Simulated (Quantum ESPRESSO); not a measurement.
**TiPbO3: zone-centre phonons under several settings**

```
CELL_PARAMETERS angstrom
3.87955 0.00000 0.00000
0.00000 3.87955 0.00000
0.00000 0.00000 4.28589
ATOMIC_POSITIONS crystal
Pb 0.00000 0.00000 0.12359
Ti 0.50000 0.50000 0.58251
O 0.50000 0.50000 0.99578
O 0.50000 0.00000 0.49416
O 0.00000 0.50000 0.49416
```

The cell is a database's computed one.

All runs used Quantum ESPRESSO 7.5; no spin polarisation; occupations smeared at first, fixed for the response.

```tsv
level	potentials	k mesh (s: shifted)	geometry	cutoff (eV)	volume (Å³/atom)	pressure (GPa)	lowest optical mode without the field (cm⁻¹)	highest optical mode without the field (cm⁻¹)	sum of the Born charges (e)
PBE	SSSP 1.3 efficiency PBE	6 × 6 × 4s	relaxed cell	748	14.02	0.0	95	747	-0.01
BLYP	PseudoDojo 0.4.1 SR PBE standard	4 × 4 × 4s	relaxed cell	1143	?	0.5	?	?	?
BLYP	PseudoDojo 0.4.1 SR PBE standard	4 × 4 × 4s	given cell, atoms relaxed	1143	12.90	8.0	100	666	0.00
```

Task: What stands in the row left open?

Result: Volume 14.65 Å³/atom; lowest optical mode without the field 93 cm⁻¹; highest optical mode without the field 755 cm⁻¹; sum of the Born charges 0.00 e.

Caveats: the potentials were made for another functional, which shifts forces and pressure (some runs); the cell is more than 3 GPa from zero pressure, which shifts response properties (some runs).

For the row left open. Caveat: the potentials were made for another functional, which shifts forces and pressure.

Wall time of the runs: BLYP phonon run (2 runs), 23 to 31 min each; PBE phonon run, 55 min. They ran on one thread of Arm Neoverse V1. The times give a sense of scale, and aren't a controlled comparison. The hosts were shared with other jobs.
